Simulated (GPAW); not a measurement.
A run of GPAW 26.7.0 is set up as follows.

run.py

```python
import spglib
from ase import Atoms
from ase.calculators.mixing import SumCalculator
from ase.filters import FrechetCellFilter
from ase.io import read, write
from ase.optimize import BFGS
from dftd3.ase import DFTD3
from gpaw import GPAW, PW, setup_paths

setup_paths.insert(0, '.')

atoms = read('NbAl3.cif')
cell, positions, numbers = spglib.find_primitive(
    (atoms.cell[:], atoms.get_scaled_positions(), atoms.numbers), symprec=1e-4)
atoms = Atoms(numbers, cell=cell, scaled_positions=positions, pbc=True)

calc = GPAW(mode=PW(600),
            xc='GGA_X_PW91+GGA_C_PW91',
            kpts={'size': (6, 6, 6), 'gamma': True},
            occupations={'name': 'fermi-dirac', 'width': 0.05},
            nbands=24,
            convergence={'density': 1e-05, 'energy': 1e-05},
            maxiter=150,
            txt='gpaw.txt')
atoms.calc = SumCalculator([calc, DFTD3(method='pw91', damping='d3bj')])
opt = BFGS(FrechetCellFilter(atoms), trajectory='relax.traj', logfile='-')
done = opt.run(fmax=0.02, steps=40)
calc.write('gs.gpw')
write('result.traj', atoms)
print('Converged:', done)
print('Cell:', atoms.cell.cellpar().round(4))
print('Volume:', round(atoms.get_volume(), 4))
print(atoms.get_scaled_positions().round(5))
```

Contents of NbAl3.cif:

```cif
data_NbAl3
_cell_length_a 3.83396585
_cell_length_b 3.83396585
_cell_length_c 8.58490071
_cell_angle_alpha 90.00000000
_cell_angle_beta 90.00000000
_cell_angle_gamma 90.00000000
_space_group_name_H-M_alt 'I4/mmm'
_space_group_name_Hall '-I 4 2'
_space_group_IT_number 139
loop_
_space_group_symop_operation_xyz
'x,y,z'
'-x,-y,-z'
'-y,x,z'
'y,-x,-z'
'-x,-y,z'
'x,y,-z'
'y,-x,z'
'-y,x,-z'
'x,-y,-z'
'-x,y,z'
'-y,-x,-z'
'y,x,z'
'-x,y,-z'
'x,-y,z'
'y,x,-z'
'-y,-x,z'
'x+1/2,y+1/2,z+1/2'
'-x+1/2,-y+1/2,-z+1/2'
'-y+1/2,x+1/2,z+1/2'
'y+1/2,-x+1/2,-z+1/2'
'-x+1/2,-y+1/2,z+1/2'
'x+1/2,y+1/2,-z+1/2'
'y+1/2,-x+1/2,z+1/2'
'-y+1/2,x+1/2,-z+1/2'
'x+1/2,-y+1/2,-z+1/2'
'-x+1/2,y+1/2,z+1/2'
'-y+1/2,-x+1/2,-z+1/2'
'y+1/2,x+1/2,z+1/2'
'-x+1/2,y+1/2,-z+1/2'
'x+1/2,-y+1/2,z+1/2'
'y+1/2,x+1/2,-z+1/2'
'-y+1/2,-x+1/2,z+1/2'
loop_
_atom_site_label
_atom_site_type_symbol
_atom_site_symmetry_multiplicity
_atom_site_Wyckoff_symbol
_atom_site_fract_x
_atom_site_fract_y
_atom_site_fract_z
_atom_site_occupancy
Nb1 Nb 2 a 0.0000000000 0.0000000000 0.0000000000 1
Al1 Al 4 d 0.5000000000 0.0000000000 0.2500000000 1
Al2 Al 2 b 0.5000000000 0.5000000000 0.0000000000 1
```

Potentials or basis: PAW data sets generated in the run's folder for this functional, pw.

Run with:

```sh
$ gpaw-setup -f GGA_X_PW91+GGA_C_PW91 Al Nb
$ OMP_NUM_THREADS=1 python run.py
```

(1) Estimate the dispersion energy per atom.

(2) What does it give for the space group after relaxing (to 0.05 Å)?

(3) What does it give for the band gap on the k mesh?

## Answers

(1) -0.304 eV.

(2) I4/mmm (No. 139).

(3) none (metal or under the smearing width).

Caveat: the k mesh is coarse (spacing up to 0.39 Å⁻¹), so the values aren't converged; the real-space grid changes only in steps as the cell moves.

Time and hardware: the PW91+D3(BJ) cell relaxation behind this (4 atoms in its input) took 90 s (wall time) on one thread of Arm Neoverse V2. The host was shared, so the time is rough.
